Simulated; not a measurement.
Mo2C:

```xyz
3
Lattice="3.0560 0.0000 0.0000 -1.5280 2.6466 0.0000 0.0000 0.0000 4.6390" Properties=species:S:1:pos:R:3 pbc="T T T"
Mo    1.5280    0.8822    3.4803
Mo    0.0000    1.7644    1.1587
C     0.0000    0.0000    2.3195
```

The cell comes from a database or a generator and needn't be the stable form of this composition.

- Program: an electronic-structure code
- Task: relaxation of cell and atoms
- Functional: LDA
- Potentials or basis: built-in PAW
- Cutoff: 420 eV (not typed: the program's choice for these potentials)
- k mesh: 10 × 10 × 6
- Occupations: fermi-dirac, width 0.05 eV
- Spin: no spin polarisation

At the start: volume 12.51 Å³/atom.

Problem. Where does the relaxation end?

Solution. It ends after 8 steps and the volume is 12.06 Å³/atom (-3.6 %); space group P-3m1 (No. 164, to 0.05 Å).

The path:
```tsv
step	energy change (eV)	largest force (eV/Å)	volume (Å³)
1	0.0000	0.2309	37.52
2	-0.0453	0.1399	36.38
3	-0.0469	0.0252	36.19
4	-0.0470	0.0069	36.19
5	-0.0470	0.0006	36.19
6	-0.0458	0.0007	36.19
7	-0.0458	0.0000	36.19
8	-0.0458	0.0000	36.19
```

Final structure:
```xyz
3
Lattice="3.0095 0.0000 0.0000 -1.5048 2.6063 0.0000 0.0000 0.0000 4.6137" Properties=species:S:1:pos:R:3 pbc="T T T"
Mo    1.5048    0.8688    3.4669
Mo    0.0000    1.7375    1.1467
C     0.0000    0.0000    2.3068
```

Caveat: the plane-wave basis is chosen anew once the cell has moved, so the energies of steps on either side of that aren't comparable; the PAW data sets come from PBE, with cores solved anew for the run's functional, which leaves a small shift of forces and pressure.

The LDA cell relaxation behind this (3 atoms in its input) took 7.9 s (wall time) on 2 threads of Intel Xeon 6975P-C (Granite Rapids), with a peak memory of 0.43 GiB. Launch command: `dft run input.yaml --threads 2 --pin off --max-ram 5632MiB --backend cpu --events-out ev --progress --plain --runs-dir out`. The host was shared with other jobs. The program was a development build.
